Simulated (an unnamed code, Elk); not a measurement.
## Bands of ScS

```yaml
crystal:
  lattice:
    - [0.00000, 2.58300, 2.58300]
    - [2.58300, 0.00000, 2.58300]
    - [2.58300, 2.58300, 0.00000]
  atoms:
    - { symbol: Sc, position: [0.50000, 0.50000, 0.50000] }
    - { symbol: S, position: [0.00000, 0.00000, 0.00000] }
```

Atoms are numbered in the order listed.

The cell is COD entry 1539525, as deposited and not checked against the literature; nothing was relaxed.

Spin polarisation is left out, and whether a magnetic state lies lower isn't shown here.

The calculation used DFT, PBE, all-electron APW+lo, Dirac cores, scalar-relativistic bands with second-variational spin-orbit coupling (Elk 11.2.3 with local patches).

Sampling and basis: a Γ-centred 8×8×8 k mesh, Fermi–Dirac smearing of 0.0272 eV, R·Kmax = 8 on the mean sphere radius, lmax = 10, no spin polarisation; Elk's stock basis has no local orbital for empty d or f shells, so empty levels can lie too high; the unnamed code's LAPW agrees with Elk's plain run of this crystal in finding no gap (where the two part, Elk's levels and gaps are left out); second-variational spin–orbit splittings of p shells run somewhat low.

Points in fractions of the reciprocal vectors of this cell: Γ (0, 0, 0), X (0.5, 0, 0.5), U (0.625, 0.25, 0.625), K (0.375, 0.375, 0.75), L (0.5, 0.5, 0.5), W (0.5, 0.25, 0.75). The path joins them by straight lines in the order Γ–X–U–K–Γ–L–W–X; legs that retrace an earlier one aren't tabulated. Energies are in eV from the Fermi level.

Problem. Metal or insulator at this level of theory?

Solution. No gap opens: metallic or semimetallic.

Problem. Tabulate bands 14 to 21, counted from the lowest band of the run, along the path.

Solution. 
| k (1/Å) | point | band 14 | band 15 | band 16 | band 17 | band 18 | band 19 | band 20 | band 21 |
| --- | --- | --- | --- | --- | --- | --- | --- | --- | --- |
| 0.00 | Γ | -3.00 | -3.00 | -3.00 | -0.32 | -0.32 | -0.32 | -0.32 | -0.31 |
| 0.24 |  | -3.35 | -3.28 | -3.28 | -0.56 | -0.56 | 0.20 | 0.20 | 0.22 |
| 0.49 |  | -3.80 | -3.74 | -3.74 | -1.11 | -1.11 | 0.50 | 0.50 | 1.23 |
| 0.73 |  | -4.12 | -4.05 | -4.05 | -1.68 | -1.68 | 0.77 | 0.77 | 2.04 |
| 0.97 |  | -4.27 | -4.21 | -4.21 | -2.09 | -2.09 | 1.00 | 1.00 | 2.30 |
| 1.22 | X | -4.32 | -4.25 | -4.25 | -2.23 | -2.23 | 1.09 | 1.09 | 2.30 |
| 1.36 |  | -4.62 | -4.35 | -4.35 | -1.92 | -1.92 | 1.27 | 1.27 | 2.27 |
| 1.50 |  | -5.28 | -4.52 | -4.52 | -1.27 | -1.27 | 1.77 | 1.77 | 2.16 |
| 1.65 | U | -5.94 | -4.73 | -4.73 | -0.49 | -0.49 | 1.98 | 1.98 | 2.16 |
| 1.83 |  | -5.89 | -4.95 | -4.95 | 0.06 | 0.06 | 1.58 | 1.58 | 2.19 |
| 2.02 |  | -5.73 | -5.16 | -5.16 | 0.84 | 0.84 | 0.86 | 0.86 | 2.21 |
| 2.20 |  | -5.89 | -4.95 | -4.95 | 0.06 | 0.06 | 1.58 | 1.58 | 2.19 |
| 2.39 | K | -5.94 | -4.73 | -4.73 | -0.49 | -0.49 | 1.98 | 1.98 | 2.16 |
| 2.65 |  | -5.69 | -4.97 | -4.97 | 1.06 | 1.06 | 1.47 | 1.47 | 1.78 |
| 2.91 |  | -5.01 | -4.86 | -4.86 | 0.84 | 0.84 | 1.15 | 1.15 | 1.44 |
| 3.17 |  | -4.37 | -4.18 | -4.18 | 0.24 | 0.24 | 0.46 | 0.46 | 0.83 |
| 3.42 |  | -3.57 | -3.39 | -3.39 | -0.17 | -0.17 | -0.09 | -0.09 | 0.13 |
| 3.68 | Γ | -3.00 | -3.00 | -3.00 | -0.32 | -0.32 | -0.32 | -0.32 | -0.31 |
| 3.89 |  | -3.40 | -3.34 | -3.34 | -0.14 | -0.14 | -0.14 | -0.14 | -0.11 |
| 4.10 |  | -4.03 | -3.98 | -3.98 | 0.18 | 0.18 | 0.29 | 0.29 | 0.29 |
| 4.31 |  | -4.59 | -4.55 | -4.55 | 0.59 | 0.59 | 0.88 | 0.88 | 0.88 |
| 4.52 |  | -4.95 | -4.91 | -4.91 | 1.25 | 1.25 | 1.49 | 1.49 | 1.49 |
| 4.73 | L | -5.08 | -5.04 | -5.04 | 1.77 | 1.77 | 1.77 | 1.77 | 2.03 |
| 4.95 |  | -5.19 | -5.03 | -5.03 | 1.36 | 1.36 | 1.68 | 1.68 | 1.96 |
| 5.16 |  | -5.47 | -5.01 | -5.01 | 1.00 | 1.00 | 1.22 | 1.22 | 2.07 |
| 5.38 |  | -5.73 | -5.16 | -5.16 | 0.84 | 0.84 | 0.86 | 0.86 | 2.21 |
| 5.59 | W | -5.82 | -5.47 | -5.47 | 0.79 | 0.79 | 0.81 | 0.81 | 2.01 |
| 5.80 |  | -5.31 | -5.21 | -5.21 | -0.44 | -0.44 | 1.74 | 1.74 | 1.80 |
| 6.00 |  | -4.69 | -4.61 | -4.61 | -1.63 | -1.63 | 1.38 | 1.38 | 2.20 |
| 6.20 | X | -4.32 | -4.25 | -4.25 | -2.23 | -2.23 | 1.09 | 1.09 | 2.30 |

Wall times with 2 atoms in the input: unnamed code, 19 s, on one thread (processor not recorded). The unnamed code was a development build.
